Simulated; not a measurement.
**How far is PAW off for TlSn?**

```
Tl Sn
1.0
     3.61473   -0.03615   -0.03615
    -0.03615    3.61473   -0.03615
    -0.04375   -0.04375    4.37500
Tl Sn
1 1
Direct
  0.00000 0.00000 0.00000
  0.50000 0.50000 0.50000
```

Atoms are numbered in the order listed.

The geometry is COD entry 1539744, unchecked; take it as a test cell. The listed cell was then made from it by scaling, straining or moving an atom.

Spin–orbit coupling is left out, though it moves levels of the heavy atoms by tenths of an eV or more.

Levels of theory: DFT, LDA, PAW with the program's default frozen-core files, scalar-relativistic; DFT, LDA, all-electron PAW with datasets made for the crystal, scalar-relativistic; DFT, LDA, all-electron LAPW, scalar-relativistic.

For PAW: a Γ-centred 9×9×8 k mesh, Fermi–Dirac smearing of 0.08 eV, cutoff 420 eV, no spin polarisation; the PAW files were made with PBE, and the program remakes their frozen cores for this functional. The crystal-made all-electron datasets (AE datasets) take a cutoff of 260 eV at this cell. LAPW targets a basis error of 0.25 meV/atom. The runs share mesh, smearing and spin set-up. Plane-wave (PAW) pressures include the program's estimate of the Pulay term.

Stress and pressure are positive in compression.

The change that made this cell: equal xy, yz and zx engineering shear strains of -2 %.

No spin–orbit coupling: at heavy atoms the gradients can be off by tens of per cent for that reason.

In a metal, gradients converge slowly with the k mesh: the values move by tens of per cent from one mesh to another, at times in sign, so only the comparison on one mesh counts.

```
                             quantity    PAW  AE datasets   LAPW
                       pressure (GPa)  -3.24        -3.24  -3.24
                      stress xx (GPa)  -3.50        -3.49  -3.49
                      stress zz (GPa)  -2.72        -2.72  -2.72
                      stress yz (GPa)   0.47         0.47   0.47
                      stress xz (GPa)   0.47         0.47   0.47
                      stress xy (GPa)   0.17         0.17   0.17
field gradient Vzz at Tl1 (10²¹ V/m²)  -7.11        -7.10      –
field gradient Vzz at Sn2 (10²¹ V/m²)  -1.33        -1.35      –
```

PAW's pressure differs from the LAPW value by about 0.01 GPa or less.

Cost: 3 timed runs behind this (inputs of 2 atoms) needed 10 to 61 s of wall time each, on one thread of Intel Xeon Platinum 8488C (Sapphire Rapids). Launch command: `dft run input.yaml --threads 1 --pin off --max-ram 3072MiB --backend cpu --events-out ev --progress --plain --runs-dir out`. The hosts were shared with other jobs. The program was a development build.
